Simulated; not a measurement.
YOF (P4/nmm) from a database structure was relaxed with 3 functionals in a plane-wave code, cell and atoms free, the symmetry of the start kept (meshes: PBE 6×6×4, r2SCAN 6×6×4, PBEsol 6×6×4). No spin polarisation and no zero-point or thermal motion.

The PBEsol result:
```cif
data_structure
_symmetry_space_group_name_H-M 'P4/nmm:1'
_symmetry_Int_Tables_number 129
_cell_length_a 3.8109
_cell_length_b 3.8109
_cell_length_c 5.4218
_cell_angle_alpha 90.000
_cell_angle_beta 90.000
_cell_angle_gamma 90.000
_cell_volume 78.74
loop_
_atom_site_label
_atom_site_type_symbol
_atom_site_symmetry_multiplicity
_atom_site_Wyckoff_symbol
_atom_site_fract_x
_atom_site_fract_y
_atom_site_fract_z
_atom_site_occupancy
Y1 Y 2 c 0.50000 0.00000 0.71134 1
O1 O 2 b 0.00000 0.00000 0.50000 1
F1 F 2 a 0.50000 0.50000 0.00000 1
```

The symmetry is P4/nmm (No. 129, tetragonal); a = 3.811 Å, c = 5.422 Å in the conventional setting, 13.12 Å³ an atom. Y is surrounded by 4 O at 2.22 Å and 4 F at 2.47 Å; O is surrounded by 4 Y at 2.22 Å; F is surrounded by 4 Y at 2.47 Å.

Task: Order the functionals by the relaxed volume, smallest first.
A. PBEsol
B. r2SCAN
C. PBE

Result: A (13.12 Å³/atom), B (13.35 Å³/atom), C (13.66 Å³/atom).

Task: How does the cell change with r2SCAN?

Result: a = 3.833 Å, c = 5.450 Å; the volume differs by +1.7 % from PBEsol's. Y has 4 O at 2.24 Å and 4 F at 2.48 Å; O has 4 Y at 2.24 Å; F has 4 Y at 2.48 Å.

Task: How does the cell change with PBE?

Result: a = 3.860 Å, c = 5.500 Å; the volume differs by +4.1 % from PBEsol's. Around Y lie 4 O at 2.25 Å and 4 F at 2.51 Å; around O lie 4 Y at 2.25 Å; around F lie 4 Y at 2.51 Å.

Task: Held at the r2SCAN cell, what mean stress does PBE find, and does its sign point to its own minimum?

Result: Yes. PBE +2.89 GPa, and its relaxed volume is +2.3 % from r2SCAN's. Compression counts positive, so a positive stress asks for a larger cell.

Wall-clock times with 6 atoms in the input: PBE band structure, 1.7 s; PBE relaxation, 5.9 s; PBEsol relaxation, 6.4 s; r2SCAN relaxation, 9.9 s. They ran on 4 threads of AMD EPYC 9R45 (Zen 5). Launch command: `dft run input.yaml --threads 4 --pin off --max-ram 6451MiB --backend cpu --events-out ev --progress --plain --runs-dir out`. Each time covers all that its run computed. The hosts were shared, and the program was a development build.
